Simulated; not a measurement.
## BaAlGeH: one atom moved over a plane

Level of theory: DFT r2SCAN, scalar-relativistic, plane waves, PAW. Settings: plane waves to 500 eV, k-mesh 6×6×6 (Γ-centred), Gaussian smearing 0.05 eV. No spin polarisation. Energies are free energies at this smearing, counted from the undisturbed cell; pressure is positive in compression.

The undisturbed cell (as given, not relaxed at this level; it stands at 0.3 GPa):

```
Ba Al Ge H
1.0
     4.34484    0.00000    0.00000
    -2.17242    3.76274    0.00000
     0.00000    0.00000    5.21606
Ba Al Ge H
1 1 1 1
Direct
  0.00000 0.00000 0.00000
  0.66667 0.33333 0.53950
  0.33333 0.66667 0.45510
  0.66667 0.33333 0.87030
```

Atom 3 (Ge) is moved by p along (0.707, 0.707, 0.000) and q along (0.000, 0.000, 1.000) (Å), all else fixed. Points are written (p, q).

Energy above the undisturbed cell in eV/cell (a dash: not computed):

```
 p \ q  -0.600  -0.300  0.000  0.300  0.600
-0.600       ?    1.82   2.14      ?   2.94
-0.300       ?    0.50   0.43      –   0.92
 0.000       ?    0.14   0.00   0.12   0.41
 0.300    0.98       –   0.34      –   0.80
 0.600    1.87    1.28   1.22   1.44   1.81
```

Q: Fill in the withheld energies.

A: (-0.600, -0.600): 1.99; (-0.600, 0.300): 2.59; (-0.300, -0.600): 0.99; (0.000, -0.600): 0.69.

Timing: 22 of the runs behind this (r2SCAN single point; inputs of 4 atoms) took 14 to 58 s of wall time each (median 45 s), on one thread of Arm Neoverse V1. Launch command: `dft run input.yaml --threads 1 --pin off --max-ram 2560MiB --backend cpu --events-out ev --progress --plain --runs-dir out`. The hosts were shared, and the program was a development build.
